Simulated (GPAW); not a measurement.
# BaPbO3 (Pm-3m) in GPAW: convergence with plane-wave cutoff (eV)

Aim: find how far plane-wave cutoff (eV) must go before the results for BaPbO3 settle, at PBE. This setting moves, with any that are tied to it; all else stays.

Program: GPAW 26.7.0. These are calculated values, not measurements. Logs are shortened: lines on timing, memory, paths and dates and some standing lists are left out, and cuts for length are marked. The log counts tension as positive stress, the text compression.

**1. Starting point**

Symmetry: Pm-3m, No. 221, cubic system. Conventional cell: a = 4.362 Å, b = 4.362 Å, c = 4.362 Å, α = 90.00°, β = 90.00°, γ = 90.00°. Pb (site symmetry m-3m) is surrounded by 6 O at 2.18 Å. Around Ba (site symmetry m-3m) lie 12 O at 3.08 Å. O (site symmetry 4/mmm) has 2 Pb at 2.18 Å as nearest neighbours.

The cell comes from a database or a generator and needn't be the stable form of this composition.

**2. With plane-wave cutoff (eV) 300**

Input file run.py:

```python
from ase.dft.bandgap import bandgap
from ase.io import read, write
from ase.units import GPa
from gpaw import GPAW, PW, setup_paths

setup_paths.insert(0, '.')

atoms = read('POSCAR')

calc = GPAW(mode=PW(300),
            xc='PBE',
            kpts={'size': (5, 5, 5), 'gamma': True},
            occupations={'name': 'fermi-dirac', 'width': 0.05},
            setups={'Ba': 'jth', 'O': 'jth', 'Pb': 'jth'},
            nbands=-15,
            convergence={'density': 1e-05, 'energy': 1e-05},
            maxiter=100,
            txt='gpaw.txt')
atoms.calc = calc
energy = atoms.get_potential_energy()
forces = atoms.get_forces()
stress = atoms.get_stress()
calc.write('gs.gpw')
write('result.traj', atoms)
print(f'Energy: {energy:.6f} eV')
print('Forces (eV/A):')
print(forces.round(4))
print('Stress (GPa):', (stress / GPa).round(3))
print('Fermi level:', round(calc.get_fermi_level(), 4), 'eV')
print(f'Gap: {bandgap(calc)[0]:.4f} eV, direct: {bandgap(calc, direct=True)[0]:.4f} eV')
```

Input file POSCAR:

```
BaPbO3
1.0
    4.3622210000      0.0000000000      0.0000000000
    0.0000000000      4.3622210000      0.0000000000
    0.0000000000      0.0000000000      4.3622210000
Pb Ba O
1 1 3
Direct
    0.0000000000      0.0000000000      0.0000000000
    0.5000000000      0.5000000000      0.5000000000
    0.5000000000      0.0000000000      0.0000000000
    0.0000000000      0.0000000000      0.5000000000
    0.0000000000      0.5000000000      0.0000000000
```

Potentials or basis: JTH PAW 2.0, PBE, pw.

Run with:

```console
OMP_NUM_THREADS=1 python run.py
```

gpaw.txt:

```text
__  _  _
 | _ |_)|_||  |
 |__||  | ||/\| - 26.7.0

Input parameters:
  mode=PW(ecut=300.0),
  convergence={'density': 1e-05, 'energy': 1e-05},
  kpts=MonkhorstPack(size=(5, 5, 5), gamma=True),
  maxiter=100,
  nbands=-15,
  occupations=Occupations(name='fermi-dirac', width=0.05),
  setups={'Ba': 'jth', 'O': 'jth', 'Pb': 'jth'},
  xc=XC(name='PBE')

Diagonalizing LCAO Hamiltonian
Converting LCAO to pw mode
    .----------.
   /|          |
  / |          |
 *  |          |
 |  |   Ba     |
 |  .----------.
 O O          /
 |/          /
 Pb----O----*

Atoms  # Å, Bohr magnetons
|   | symbol |        x |        y |        z |    initial magnetic moments |
|---|--------|----------|----------|----------|-----------------------------|
| 0 |     Pb | 0.000000 | 0.000000 | 0.000000 | ( 0.0000,  0.0000,  0.0000) |
| 1 |     Ba | 2.181110 | 2.181110 | 2.181110 | ( 0.0000,  0.0000,  0.0000) |
| 2 |      O | 2.181110 | 0.000000 | 0.000000 | ( 0.0000,  0.0000,  0.0000) |
| 3 |      O | 0.000000 | 0.000000 | 2.181110 | ( 0.0000,  0.0000,  0.0000) |
| 4 |      O | 0.000000 | 2.181110 | 0.000000 | ( 0.0000,  0.0000,  0.0000) |

Unit cell  # Å
| periodic |        x |        y |        z |  lengths |    angles |
|----------|----------|----------|----------|----------|-----------|
|      yes | 4.362221 | 0.000000 | 0.000000 | 4.362221 | 90.000000 |
|      yes | 0.000000 | 4.362221 | 0.000000 | 4.362221 | 90.000000 |
|      yes | 0.000000 | 0.000000 | 4.362221 | 4.362221 | 90.000000 |

Number of symmetries: 48
Symmetry operations  # r_c * U_cc + t_c -> r_c
|    | kind |            matrix            |
|----|------|------------------------------|
|  0 |  E   |  1, 0, 0,  0, 1, 0,  0, 0, 1 |
|  1 |  σ   |  1, 0, 0,  0, 1, 0,  0, 0,-1 |
|  2 |  σ   |  1, 0, 0,  0, 0, 1,  0, 1, 0 |
|  3 |  C4  |  1, 0, 0,  0, 0, 1,  0,-1, 0 |
|  4 |  C4  |  1, 0, 0,  0, 0,-1,  0, 1, 0 |
|  5 |  σ   |  1, 0, 0,  0, 0,-1,  0,-1, 0 |
|  6 |  σ   |  1, 0, 0,  0,-1, 0,  0, 0, 1 |
|  7 |  C2  |  1, 0, 0,  0,-1, 0,  0, 0,-1 |
|  8 |  σ   |  0, 1, 0,  1, 0, 0,  0, 0, 1 |
|  9 |  C2  |  0, 1, 0,  1, 0, 0,  0, 0,-1 |
| 10 |  C3  |  0, 1, 0,  0, 0, 1,  1, 0, 0 |
| 11 |  S6  |  0, 1, 0,  0, 0, 1, -1, 0, 0 |
| 12 |  S6  |  0, 1, 0,  0, 0,-1,  1, 0, 0 |
| 13 |  C3  |  0, 1, 0,  0, 0,-1, -1, 0, 0 |
| 14 |  C4  |  0, 1, 0, -1, 0, 0,  0, 0, 1 |
| 15 |  S4  |  0, 1, 0, -1, 0, 0,  0, 0,-1 |
| 16 |  C3  |  0, 0, 1,  1, 0, 0,  0, 1, 0 |
| 17 |  S6  |  0, 0, 1,  1, 0, 0,  0,-1, 0 |
| 18 |  σ   |  0, 0, 1,  0, 1, 0,  1, 0, 0 |
| 19 |  C4  |  0, 0, 1,  0, 1, 0, -1, 0, 0 |
| 20 |  C2  |  0, 0, 1,  0,-1, 0,  1, 0, 0 |
| 21 |  S4  |  0, 0, 1,  0,-1, 0, -1, 0, 0 |
| 22 |  S6  |  0, 0, 1, -1, 0, 0,  0, 1, 0 |
| 23 |  C3  |  0, 0, 1, -1, 0, 0,  0,-1, 0 |
| 24 |  S6  |  0, 0,-1,  1, 0, 0,  0, 1, 0 |
| 25 |  C3  |  0, 0,-1,  1, 0, 0,  0,-1, 0 |
| 26 |  C4  |  0, 0,-1,  0, 1, 0,  1, 0, 0 |
| 27 |  σ   |  0, 0,-1,  0, 1, 0, -1, 0, 0 |
| 28 |  S4  |  0, 0,-1,  0,-1, 0,  1, 0, 0 |
| 29 |  C2  |  0, 0,-1,  0,-1, 0, -1, 0, 0 |
| 30 |  C3  |  0, 0,-1, -1, 0, 0,  0, 1, 0 |
| 31 |  S6  |  0, 0,-1, -1, 0, 0,  0,-1, 0 |
| 32 |  C4  |  0,-1, 0,  1, 0, 0,  0, 0, 1 |
| 33 |  S4  |  0,-1, 0,  1, 0, 0,  0, 0,-1 |
| 34 |  S6  |  0,-1, 0,  0, 0, 1,  1, 0, 0 |
| 35 |  C3  |  0,-1, 0,  0, 0, 1, -1, 0, 0 |
| 36 |  C3  |  0,-1, 0,  0, 0,-1,  1, 0, 0 |
| 37 |  S6  |  0,-1, 0,  0, 0,-1, -1, 0, 0 |
| 38 |  σ   |  0,-1, 0, -1, 0, 0,  0, 0, 1 |
| 39 |  C2  |  0,-1, 0, -1, 0, 0,  0, 0,-1 |
| 40 |  σ   | -1, 0, 0,  0, 1, 0,  0, 0, 1 |
| 41 |  C2  | -1, 0, 0,  0, 1, 0,  0, 0,-1 |
| 42 |  C2  | -1, 0, 0,  0, 0, 1,  0, 1, 0 |
| 43 |  S4  | -1, 0, 0,  0, 0, 1,  0,-1, 0 |
| 44 |  S4  | -1, 0, 0,  0, 0,-1,  0, 1, 0 |
| 45 |  C2  | -1, 0, 0,  0, 0,-1,  0,-1, 0 |
| 46 |  C2  | -1, 0, 0,  0,-1, 0,  0, 0, 1 |
| 47 |  i   | -1, 0, 0,  0,-1, 0,  0, 0,-1 |

BZ-sampling:
[... 88 lines left out ...]
    |    p |        |      40.817 |    1.225 |
    |   5d |  0.000 |      -2.019 |    1.225 |
    |    d |        |      27.211 |    1.225 |

    Using partial waves for Ba as LCAO basis

  O:
    name:    Oxygen
    Z:       8.0
    valence: 6
    core:    2
    charge:  0.0  # [|e|]
    compensation charges:
      type: sinc
      rc: 0.64  # [Å]
      lmax: 2
    cutoffs:
      filter: 0.75  # [Å]
      core: 0.85  # [Å]
    projectors
    | kind |    occ | energy [eV] | rcut [Å] |
    |------|--------|-------------|----------|
    |   2s |  2.000 |     -23.962 |    0.749 |
    |    s |        |      27.211 |    0.749 |
    |   2p |  4.000 |      -9.031 |    0.749 |
    |    p |        |      27.211 |    0.749 |

    Using partial waves for O as LCAO basis

Reference energy: -795728.363638  # eV

eigensolver:
  PPCG
  Converge bands: occupied
  niter=2

density mixing:
  MSR1-Mixer
  Pratt-step length: 0.05
  Maximum mixing coefficient: 0.75
  Old densities: 10
  SVD Regularization: 0.005
  Good broyden scale: 1.0
  Trust region scale: 1.0
  Backstep threshold: 4.0
  History deletion threshold: 6.0
  Fourier metric: weight=20.0, sigma=0.015

occupation numbers:
  Fermi-Dirac:
    width: 0.0500  # eV

poisson solver:
  ecut: 2400.0  # eV

xc functional:
  name: PBE with 2 nearest neighbor stencil

convergence criteria:
- Maximum integral of absolute [dens]ity change: 1e-05 electrons / valence electron
- Maximum [total energy] change in last 3 cyles: 1e-05 eV / valence electron
- Maximum integral of absolute [eigenst]ate change: 4e-08 eV^2 / valence electron
maximum number of iterations: 100

SCF iterations
|iter     | |      energy | eigst |  dens |
|---------|-|-------------|-------|-------|
|iter:   1| |  -42.352022 | +0.29 |       |
|iter:   2| |  -37.976572 | -1.30 | -0.54 |
|iter:   3| |  -21.799678 | -0.27 | -0.59 |
|iter:   4| |  -21.303935 | -1.56 | -1.27 |
|iter:   5| |  -21.213673 | -2.23 | -1.57 |
|iter:   6| |  -21.223033 | -3.82 | -2.05 |
|iter:   7| |  -21.223489 | -5.22 | -2.94 |
|iter:   8| |  -21.223513 | -6.23 | -3.46 |
|iter:   9| |  -21.223514c| -7.88c| -4.28 |
|iter:  10| |  -21.223514c| -7.91c| -4.83 |
|iter:  11| |  -21.223514c| -8.45c| -5.52c|

Converged in 11 steps
Energy contributions relative to reference atoms: (reference = -795728.363638)

Energy contributions:
  Kinetic:          14.386708
  Coulomb:          -3.258098
  Zero:             -0.666556
  External:          0.000000
  Xc:              -31.683106
  Entropy:          -0.004925
  Spinorbit:         0.000000
  ----------------------------
  Free energy:     -21.225976
  Extrapolated:    -21.223514

dipole moment: (-40.041118, -40.041118, -40.041118)  # |e|*Ang

Fermi level: 5.385
Eigenvalues  # (at kpt = [0.000, 0.000, 0.000])
| band index |      eig [eV] | occ [0-2] |
|------------|---------------|-----------|
|          0 |       -20.203 |     2.000 |
|        ... |               |           |
|         14 |         1.423 |     2.000 |
|         15 |         2.981 |     2.000 |
|         16 |         4.595 |     2.000 |
|         17 |         4.595 |     2.000 |
|         18 |         4.595 |     2.000 |
|         19 |         4.741 |     2.000 |
[... 8 lines left out ...]
|         28 |        16.914 |     0.000 |
|         29 |        16.914 |     0.000 |
|        ... |               |           |
|         35 |        23.542 |     0.000 |

No gap
No difference between direct/indirect transitions

Forces  # eV/Ang
|        x |        y |        z |
|----------|----------|----------|
|  0.00000 |  0.00000 |  0.00000 |  # Pb   0
| -0.00000 |  0.00000 |  0.00000 |  # Ba   1
| -0.00000 | -0.00000 |  0.00000 |  # O    2
| -0.00000 |  0.00000 | -0.00000 |  # O    3
| -0.00000 |  0.00000 |  0.00000 |  # O    4

Stress tensor  # eV/Ang^3
|         x |         y |        z |
|-----------|-----------|----------|
|  0.325126 | -0.000000 | 0.000000 |
| -0.000000 |  0.325126 | 0.000000 |
|  0.000000 |  0.000000 | 0.325126 |

# Writing to gs.gpw (mode='')
```

stdout:

```text
Energy: -21.223514 eV
Forces (eV/A):
[[ 0.  0.  0.]
 [-0.  0.  0.]
 [-0. -0.  0.]
 [-0.  0. -0.]
 [-0.  0.  0.]]
Stress (GPa): [52.091 52.091 52.091  0.     0.    -0.   ]
Fermi level: 5.385 eV
Gap: 0.0000 eV, direct: 0.0000 eV
```

Wall time 12 s (1 thread of Arm Neoverse V1, shared host); peak memory 0.15 GiB.

Results:

```yaml
Free_energy: -21.2260 eV
Pressure: -52.1 GPa
Band_gap_on_the_k_mesh: none (metal or under the smearing width)
```

**3. With plane-wave cutoff (eV) 350**

run.py, as its differences from that of step 2:

```diff
@@ -9,3 +9,3 @@
 
-calc = GPAW(mode=PW(300),
+calc = GPAW(mode=PW(350),
             xc='PBE',
```

POSCAR is that of step 2.

Potentials or basis: JTH PAW 2.0, PBE, pw.

Run with:

```console
OMP_NUM_THREADS=1 python run.py
```

Run time: 12 s. Hardware: 1 thread of Arm Neoverse V1, shared host; peak memory 0.15 GiB.

What came out:

```yaml
Free_energy: -25.5912 eV
Pressure: -22.9 GPa
Band_gap_on_the_k_mesh: none (metal or under the smearing width)
```

**4. With plane-wave cutoff (eV) 400**

run.py, as its differences from that of step 3:

```diff
@@ -9,3 +9,3 @@
 
-calc = GPAW(mode=PW(350),
+calc = GPAW(mode=PW(400),
             xc='PBE',
```

POSCAR is that of step 3.

Run with:

```console
OMP_NUM_THREADS=1 python run.py
```

Wall time 16 s (1 thread of Arm Neoverse V1, shared host); peak memory 0.16 GiB.

Results:

* Free energy: -27.1651 eV
* Pressure: -9.6 GPa
* Band gap on the k mesh: none (metal or under the smearing width)

**5. With plane-wave cutoff (eV) 500**

run.py, as its differences from that of step 4:

```diff
@@ -9,3 +9,3 @@
 
-calc = GPAW(mode=PW(400),
+calc = GPAW(mode=PW(500),
             xc='PBE',
```

POSCAR is that of step 4.

Run with:

```console
OMP_NUM_THREADS=1 python run.py
```

Run time: 20 s. Hardware: 1 thread of Arm Neoverse V1, shared host; peak memory 0.17 GiB.

Results:

```
Free energy            : -27.9426 eV
Pressure               : -1.7 GPa
Band gap on the k mesh : none (metal or under the smearing width)
```

**6. With plane-wave cutoff (eV) 600**

run.py, as its differences from that of step 5:

```diff
@@ -9,3 +9,3 @@
 
-calc = GPAW(mode=PW(500),
+calc = GPAW(mode=PW(600),
             xc='PBE',
```

POSCAR is that of step 5.

Potentials or basis: JTH PAW 2.0, PBE, pw.

Run with:

```console
OMP_NUM_THREADS=1 python run.py
```

Wall time 21 s (1 thread of Arm Neoverse V1, shared host); peak memory 0.18 GiB.

Results (log left out):

```yaml
Free_energy: -28.0024 eV
Pressure: -0.3 GPa
Band_gap_on_the_k_mesh: none (metal or under the smearing width)
```

**7. With plane-wave cutoff (eV) 700**

run.py, as its differences from that of step 6:

```diff
@@ -9,3 +9,3 @@
 
-calc = GPAW(mode=PW(600),
+calc = GPAW(mode=PW(700),
             xc='PBE',
```

POSCAR is that of step 6.

Run with:

```console
OMP_NUM_THREADS=1 python run.py
```

It took 28 s on 1 thread of Arm Neoverse V1, shared host; peak memory 0.2 GiB.

The run converged. Its results:

```
Free energy            : -28.0239 eV
Pressure               : -0.8 GPa
Band gap on the k mesh : none (metal or under the smearing width)
```

**8. With plane-wave cutoff (eV) 800**

run.py, as its differences from that of step 7:

```diff
@@ -9,3 +9,3 @@
 
-calc = GPAW(mode=PW(700),
+calc = GPAW(mode=PW(800),
             xc='PBE',
```

POSCAR is that of step 7.

Run with:

```console
OMP_NUM_THREADS=1 python run.py
```

Wall time 35 s (1 thread of Arm Neoverse V1, shared host); peak memory 0.22 GiB.

It converged, with:

```yaml
Free_energy: -28.0736 eV
Pressure: -0.8 GPa
Band_gap_on_the_k_mesh: none (metal or under the smearing width)
```

**9. With plane-wave cutoff (eV) 1000**

run.py, as its differences from that of step 8:

```diff
@@ -9,3 +9,3 @@
 
-calc = GPAW(mode=PW(800),
+calc = GPAW(mode=PW(1000),
             xc='PBE',
```

POSCAR is that of step 8.

Potentials or basis: JTH PAW 2.0, PBE, pw.

Run with:

```console
OMP_NUM_THREADS=1 python run.py
```

Wall time 36 s (1 thread of Arm Neoverse V1, shared host); peak memory 0.25 GiB.

Results (log left out):

```
Free energy            : -28.1093 eV
Pressure               : -0.4 GPa
Band gap on the k mesh : none (metal or under the smearing width)
```

**10. With plane-wave cutoff (eV) 1200**

run.py, as its differences from that of step 9:

```diff
@@ -9,3 +9,3 @@
 
-calc = GPAW(mode=PW(1000),
+calc = GPAW(mode=PW(1200),
             xc='PBE',
```

POSCAR is that of step 9.

Run with:

```console
OMP_NUM_THREADS=1 python run.py
```

Wall time 59 s (1 thread of Arm Neoverse V1, shared host); peak memory 0.29 GiB.

It converged, with:

- Free energy: -28.1151 eV
- Pressure: -0.4 GPa
- Band gap on the k mesh: none (metal or under the smearing width)

**11. Summary**

| plane-wave cutoff (eV) | energy less the tightest run, at zero smearing (meV/atom) | pressure (GPa) | SCF cycles | CPU time (s) | peak memory (GiB) |
| --- | --- | --- | --- | --- | --- |
| 300 | 1377.88 | -52.09 | 11 | 12 | 0.15 |
| 350 | 504.79 | -22.91 | 11 | 12 | 0.15 |
| 400 | 190.01 | -9.58 | 11 | 16 | 0.16 |
| 500 | 34.50 | -1.66 | 11 | 20 | 0.17 |
| 600 | 22.54 | -0.27 | 11 | 21 | 0.18 |
| 700 | 18.24 | -0.79 | 11 | 28 | 0.2 |
| 800 | 8.29 | -0.78 | 11 | 35 | 0.22 |
| 1000 | 1.16 | -0.44 | 11 | 36 | 0.25 |
| 1200 | 0.00 | -0.37 | 11 | 59 | 0.29 |

Against the tightest run, the pressure stays within 0.1 GPa from 1000 on. Not settled before the last step: the energy (to 1 meV/atom). The tightest run that finished is the yardstick and may itself not be fully converged.

Caveats: this set's barium file shifts pressures by 1.5 GPa and gaps by 0.1 eV against other sets; the program truncates these outside data sets.
